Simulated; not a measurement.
Clean, relaxed (111) surface of InP, space group F-43m (No. 216) (top face towards +c; atoms held fixed, by place in the list: 1, 2, 3):

```xyz
6
Lattice="4.1565 0.0000 0.0000 -2.0783 3.5996 0.0000 0.0000 0.0000 24.6360" Properties=species:S:1:pos:R:3 pbc="T T T"
P     0.0000    0.0000    8.5000
In    0.0000    2.3998    9.3484
P     0.0000    2.3998   11.8938
In    2.0783    1.1999   12.6742
P     2.0783    1.1999   15.3383
In    0.0000    0.0000   16.0824
```

All numbers below come from DFT PBEsol, scalar-relativistic, plane waves, PAW. Settings: cutoff 420 eV, Γ-centred mesh 9×9×1 on the computed 6-atom cell, Gaussian smearing of 0.05 eV; no spin polarisation. The cell repeats along c with a dipole correction in the vacuum.

CO is put at the hollow (P-P-P) at (0.33, 0.67) site, one adsorbate per 15.0 Å², and relaxed. E_ads counts from the clean slab and the free adsorbate (spin-polarised where it has unpaired electrons); negative means bound. Heights count from the highest slab atom after relaxation. Bonded neighbours lie within 1.25 times the sum of covalent radii (1.35 for H) and, on that scale, within 12 % of the closest. With the adsorbate the cell is lengthened along c to keep the vacuum.

**Question.** How strongly does it bind, and where does its anchoring atom end?

**Answer.** -0.29 eV; at (0.33, 0.67), 0 bonded neighbours.

**Question.** How high does its anchoring atom sit over the highest slab atom, and what is the shortest contact with the surface?

**Answer.** 1.94 Å; C–In 3.09 Å.

**Question.** The clean face has a work function of 3.29 eV. How does the adsorbate change it?

**Answer.** By +1.44 eV.

**Question.** Does the adsorbate stay in one piece?

**Answer.** Yes.

Each end is the local minimum or symmetric point that its start leads to. This ideal cut is polar: the work functions of its two faces differ by 2.7 eV. Real polar faces reconstruct or get covered, and then bind electron donors or acceptors far more weakly. The slab is only 7.6 Å thick, so the energies aren't converged with thickness.

For at least one of the starts the bottom face's work function also shifts by over 0.1 eV: the slab is too thin to screen the adsorbate, so the work functions aren't converged with thickness.

Wall times, where recorded: PBEsol cell relaxation (2 atoms), 15 s on one thread; PBEsol relaxation (5 runs, 2 to 8 atoms), 17 s to 1.9 min each on 1 to 2 threads. They ran on various AMD EPYC, Arm Neoverse and Intel Xeon processors (where recorded). Launch command of the longest: `dft run input.yaml --threads 2 --pin off --max-ram 5120MiB --backend cpu --events-out ev --progress --plain --runs-dir out`. The times give a sense of scale, and aren't a controlled comparison. Some hosts were shared with other jobs. The program was a development build.
